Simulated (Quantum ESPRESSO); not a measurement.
Input of a Quantum ESPRESSO 7.5 run:

pw.in

```
&CONTROL
  calculation = 'scf'
  prefix = 'pwscf'
  outdir = './tmp'
  pseudo_dir = './pseudo'
  tprnfor = .true.
  tstress = .true.
  disk_io = 'low'
/
&SYSTEM
  ibrav = 0
  nat = 2
  ntyp = 2
  ecutwfc = 82
  nbnd = 9
  occupations = 'smearing'
  smearing = 'fd'
  degauss = 0.00367493
/
&ELECTRONS
  conv_thr = 4d-10
  electron_maxstep = 120
  mixing_beta = 0.5
/
ATOMIC_SPECIES
Si    28.0850 Si.upf
C     12.0110 C.upf
CELL_PARAMETERS angstrom
   0.0000000000    2.1790000000    2.1790000000
   2.1790000000    0.0000000000    2.1790000000
   2.1790000000    2.1790000000    0.0000000000
ATOMIC_POSITIONS crystal
Si     0.0000000000    0.0000000000    0.0000000000
C      0.7500000000    0.7500000000    0.7500000000
K_POINTS automatic
6 6 6 0 0 0
```

The input nscf.in:

```
&CONTROL
  calculation = 'nscf'
  prefix = 'pwscf'
  outdir = './tmp'
  pseudo_dir = './pseudo'
  disk_io = 'low'
/
&SYSTEM
  ibrav = 0
  nat = 2
  ntyp = 2
  ecutwfc = 82
  nbnd = 6
  occupations = 'smearing'
  smearing = 'fd'
  degauss = 0.00367493
  nosym = .true.
  noinv = .true.
/
&ELECTRONS
  conv_thr = 1d-09
  electron_maxstep = 120
  mixing_beta = 0.5
  diago_full_acc = .true.
  startingwfc = 'random'
/
ATOMIC_SPECIES
Si    28.0850 Si.upf
C     12.0110 C.upf
CELL_PARAMETERS angstrom
   0.0000000000    2.1790000000    2.1790000000
   2.1790000000    0.0000000000    2.1790000000
   2.1790000000    2.1790000000    0.0000000000
ATOMIC_POSITIONS crystal
Si     0.0000000000    0.0000000000    0.0000000000
C      0.7500000000    0.7500000000    0.7500000000
K_POINTS crystal
216
  0.00000000   0.00000000   0.00000000 4.62962963e-03
  0.00000000   0.00000000   0.16666667 4.62962963e-03
  0.00000000   0.00000000   0.33333333 4.62962963e-03
  0.00000000   0.00000000   0.50000000 4.62962963e-03
  0.00000000   0.00000000   0.66666667 4.62962963e-03
  0.00000000   0.00000000   0.83333333 4.62962963e-03
[... 208 lines left out ...]
  0.83333333   0.83333333   0.66666667 4.62962963e-03
  0.83333333   0.83333333   0.83333333 4.62962963e-03
```

File pw2wan.in:

```
&INPUTPP
  prefix = 'pwscf'
  outdir = './tmp'
  seedname = 'w'
  write_mmn = .true.
  write_amn = .true.
  scdm_proj = .true.
  scdm_entanglement = 'isolated'
/
```

bands.in

```
&CONTROL
  calculation = 'bands'
  prefix = 'pwscf'
  outdir = './tmp'
  pseudo_dir = './pseudo'
  disk_io = 'low'
/
&SYSTEM
  ibrav = 0
  nat = 2
  ntyp = 2
  ecutwfc = 82
  nbnd = 6
  occupations = 'smearing'
  smearing = 'fd'
  degauss = 0.00367493
/
&ELECTRONS
  conv_thr = 1d-08
  electron_maxstep = 120
  mixing_beta = 0.5
  diago_full_acc = .true.
  startingwfc = 'random'
/
ATOMIC_SPECIES
Si    28.0850 Si.upf
C     12.0110 C.upf
CELL_PARAMETERS angstrom
   0.0000000000    2.1790000000    2.1790000000
   2.1790000000    0.0000000000    2.1790000000
   2.1790000000    2.1790000000    0.0000000000
ATOMIC_POSITIONS crystal
Si     0.0000000000    0.0000000000    0.0000000000
C      0.7500000000    0.7500000000    0.7500000000
K_POINTS crystal
61
  0.00000000   0.00000000   0.00000000 1
  0.05555600   0.00000000   0.05555600 1
  0.11111100   0.00000000   0.11111100 1
  0.16666700   0.00000000   0.16666700 1
  0.22222200   0.00000000   0.22222200 1
  0.27777800   0.00000000   0.27777800 1
  0.33333300   0.00000000   0.33333300 1
  0.38888900   0.00000000   0.38888900 1
  0.44444400   0.00000000   0.44444400 1
  0.50000000   0.00000000   0.50000000 1
  0.50000000   0.05000000   0.55000000 1
  0.50000000   0.10000000   0.60000000 1
  0.50000000   0.15000000   0.65000000 1
  0.50000000   0.20000000   0.70000000 1
  0.50000000   0.25000000   0.75000000 1
  0.45833300   0.29166700   0.75000000 1
  0.41666700   0.33333300   0.75000000 1
  0.37500000   0.37500000   0.75000000 1
  0.33750000   0.33750000   0.67500000 1
  0.30000000   0.30000000   0.60000000 1
  0.26250000   0.26250000   0.52500000 1
  0.22500000   0.22500000   0.45000000 1
  0.18750000   0.18750000   0.37500000 1
  0.15000000   0.15000000   0.30000000 1
  0.11250000   0.11250000   0.22500000 1
  0.07500000   0.07500000   0.15000000 1
  0.03750000   0.03750000   0.07500000 1
  0.00000000   0.00000000   0.00000000 1
  0.06250000   0.06250000   0.06250000 1
  0.12500000   0.12500000   0.12500000 1
  0.18750000   0.18750000   0.18750000 1
  0.25000000   0.25000000   0.25000000 1
  0.31250000   0.31250000   0.31250000 1
  0.37500000   0.37500000   0.37500000 1
  0.43750000   0.43750000   0.43750000 1
  0.50000000   0.50000000   0.50000000 1
  0.52083300   0.45833300   0.52083300 1
  0.54166700   0.41666700   0.54166700 1
  0.56250000   0.37500000   0.56250000 1
  0.58333300   0.33333300   0.58333300 1
  0.60416700   0.29166700   0.60416700 1
  0.62500000   0.25000000   0.62500000 1
  0.58333300   0.25000000   0.66666700 1
  0.54166700   0.25000000   0.70833300 1
  0.50000000   0.25000000   0.75000000 1
  0.50000000   0.29166700   0.70833300 1
  0.50000000   0.33333300   0.66666700 1
  0.50000000   0.37500000   0.62500000 1
  0.50000000   0.41666700   0.58333300 1
  0.50000000   0.45833300   0.54166700 1
  0.50000000   0.50000000   0.50000000 1
  0.47916700   0.47916700   0.54166700 1
  0.45833300   0.45833300   0.58333300 1
  0.43750000   0.43750000   0.62500000 1
  0.41666700   0.41666700   0.66666700 1
  0.39583300   0.39583300   0.70833300 1
  0.37500000   0.37500000   0.75000000 1
  0.62500000   0.25000000   0.62500000 1
  0.58333300   0.16666700   0.58333300 1
  0.54166700   0.08333300   0.54166700 1
  0.50000000   0.00000000   0.50000000 1
```

The input w.win:

```
num_wann = 4
num_bands = 4
auto_projections = true
num_iter = 1200
search_shells = 100
kmesh_tol = 1.0d-4
conv_tol = 1.0d-8
conv_window = 4
num_print_cycles = 200
fermi_energy = 9.9207
bands_plot = true
write_hr = true
mp_grid = 6 6 6
exclude_bands = 5-6
begin unit_cell_cart
ang
  0.0000000000   2.1790000000   2.1790000000
  2.1790000000   0.0000000000   2.1790000000
  2.1790000000   2.1790000000   0.0000000000
end unit_cell_cart
begin atoms_frac
Si   0.0000000000   0.0000000000   0.0000000000
C    0.7500000000   0.7500000000   0.7500000000
end atoms_frac
begin kpoint_path
G   0.0000000000   0.0000000000   0.0000000000  X   0.5000000000   0.0000000000   0.5000000000
X   0.5000000000   0.0000000000   0.5000000000  W   0.5000000000   0.2500000000   0.7500000000
W   0.5000000000   0.2500000000   0.7500000000  K   0.3750000000   0.3750000000   0.7500000000
K   0.3750000000   0.3750000000   0.7500000000  G   0.0000000000   0.0000000000   0.0000000000
G   0.0000000000   0.0000000000   0.0000000000  L   0.5000000000   0.5000000000   0.5000000000
L   0.5000000000   0.5000000000   0.5000000000  U   0.6250000000   0.2500000000   0.6250000000
U   0.6250000000   0.2500000000   0.6250000000  W   0.5000000000   0.2500000000   0.7500000000
W   0.5000000000   0.2500000000   0.7500000000  L   0.5000000000   0.5000000000   0.5000000000
L   0.5000000000   0.5000000000   0.5000000000  K   0.3750000000   0.3750000000   0.7500000000
U   0.6250000000   0.2500000000   0.6250000000  X   0.5000000000   0.0000000000   0.5000000000
end kpoint_path
bands_num_points = 9
begin kpoints
  0.00000000   0.00000000   0.00000000
  0.00000000   0.00000000   0.16666667
  0.00000000   0.00000000   0.33333333
  0.00000000   0.00000000   0.50000000
  0.00000000   0.00000000   0.66666667
  0.00000000   0.00000000   0.83333333
[... 208 lines left out ...]
  0.83333333   0.83333333   0.66666667
  0.83333333   0.83333333   0.83333333
end kpoints
```

Potentials or basis: PseudoDojo 0.4.1 SR LDA standard.

Command:

```console
$ OMP_NUM_THREADS=1 pw.x -in pw.in > pw.out
$ OMP_NUM_THREADS=1 pw.x -in nscf.in > nscf.out
$ wannier90.x -pp w
$ OMP_NUM_THREADS=1 pw2wannier90.x -in pw2wan.in > pw2wan.out
$ wannier90.x w
$ OMP_NUM_THREADS=1 pw.x -in bands.in > bands.out
```

(1) Predict the total Wannier spread.

(2) Estimate the RMS miss of the Wannier bands.

(3) Estimate the band gap along the path.

(4) What does it give for the pressure?

(5) Estimate the band gap on the k mesh.

## Answers

(1) 4.47 Å² over 4 functions.

(2) 0.020 eV.

(3) 1.32 eV, indirect (least direct gap 4.52 eV).

(4) -4.9 GPa.

(5) 1.32 eV, indirect (least direct gap 4.52 eV).

**The experiment to reproduce.**

From “Insight into the structural, elastic and electronic properties of a new orthorhombic 6O-SiC polytype”, 2020, pmc:7200658, for a bulk crystal of SiC: band gap 2.4 eV (indirect).

Measured gap of SiC: 2.4 eV (indirect; quoted in “Insight into the structural, elastic and electronic properties of a new orthorhombic 6O-SiC polytype”, 2020, pmc:7200658). This calculation gives 1.32 eV (-1.08 eV). The value is that of LDA, without temperature or zero-point motion. Semilocal functionals fall short of measured gaps as a rule.

Time and hardware: the Quantum ESPRESSO run behind this (2 atoms in its input) took 66 s (wall time) on one thread of Arm Neoverse V2. The host was shared with other jobs.
